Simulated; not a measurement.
Crystal: Co3Mo.

```
CELL_PARAMETERS angstrom
5.12450 0.00000 0.00000
-2.56225 4.43795 0.00000
0.00000 0.00000 4.11250
ATOMIC_POSITIONS crystal
Mo 0.66667 0.33333 0.75000
Mo 0.33333 0.66667 0.25000
Co 0.67460 0.83730 0.75000
Co 0.83730 0.16270 0.25000
Co 0.16270 0.32540 0.75000
Co 0.32540 0.16270 0.25000
Co 0.16270 0.83730 0.75000
Co 0.83730 0.67460 0.25000
```

* Program: an electronic-structure code
* Task: single point
* Functional: PBEsol
* Potentials or basis: built-in PAW
* Cutoff: 420 eV (not typed: the program's choice for these potentials)
* k mesh: 6 × 6 × 7
* Occupations: fermi-dirac, width 0.05 eV
* Spin: collinear spin, ferromagnetic start
* Starting moments: [1.0, 1.0, 2.0, 2.0, 2.0, 2.0, 2.0, 2.0] μB

On this cell: pressure -13.8 GPa; largest force 0.073 eV/Å; net moment 1.87 μB per cell; site moments Mo -0.16; Co +0.40 μB; band gap on the k mesh none (metal or under the smearing width).

The same run follows on a disturbed copy (atoms moved at random, drawn with an rms of 0.05 Å):

```
Mo Co
1.0
     5.12450    0.00000    0.00000
    -2.56225    4.43795    0.00000
     0.00000    0.00000    4.11250
Mo Co
2 6
Direct
  0.66768 0.33098 0.74910
  0.32517 0.64960 0.24245
  0.67178 0.83981 0.75460
  0.85450 0.17555 0.25451
  0.15655 0.31633 0.75298
  0.32374 0.16215 0.25114
  0.16437 0.82964 0.74949
  0.84471 0.66693 0.25639
```

Task: What does the disturbed cell give?

Result: The energy (extrapolated to zero smearing) moves by +14.8 meV/atom; pressure -12.8 GPa; largest force 1.101 eV/Å; net moment 1.86 μB per cell; site moments Mo -0.15; Co +0.42, +0.38, +0.34, +0.45, +0.46 μB; band gap on the k mesh none (metal or under the smearing width).

Forces in eV/Å, atoms in the order of the input:
```
Mo  -0.090  0.078  0.154
Mo   0.335  0.785  0.329
Co   0.402 -0.250 -0.119
Co  -0.503 -0.974 -0.101
Co   0.320  0.045 -0.117
Co   0.312 -0.287  0.007
Co  -0.216  0.222  0.056
Co  -0.560  0.381 -0.209
```

Stress tensor (GPa, compression positive):
```
-12.32   0.49   0.07
  0.49 -12.29  -0.02
  0.07  -0.02 -13.77
```

Caveats: the PAW data sets come from PBE, with cores solved anew for the run's functional, which leaves a small shift of forces and pressure; the starting moments weren't kept.

Of two timed runs behind this (PBEsol single point; inputs of 8 atoms), the shorter took 5.9 s of wall time and the longer 38 s, on 4 threads of AMD EPYC 9R45 (Zen 5). Launch command: `dft run input.yaml --threads 4 --pin off --max-ram 11264MiB --backend cpu --events-out ev --progress --plain --runs-dir out`. The hosts were shared with other jobs. The program was a development build.
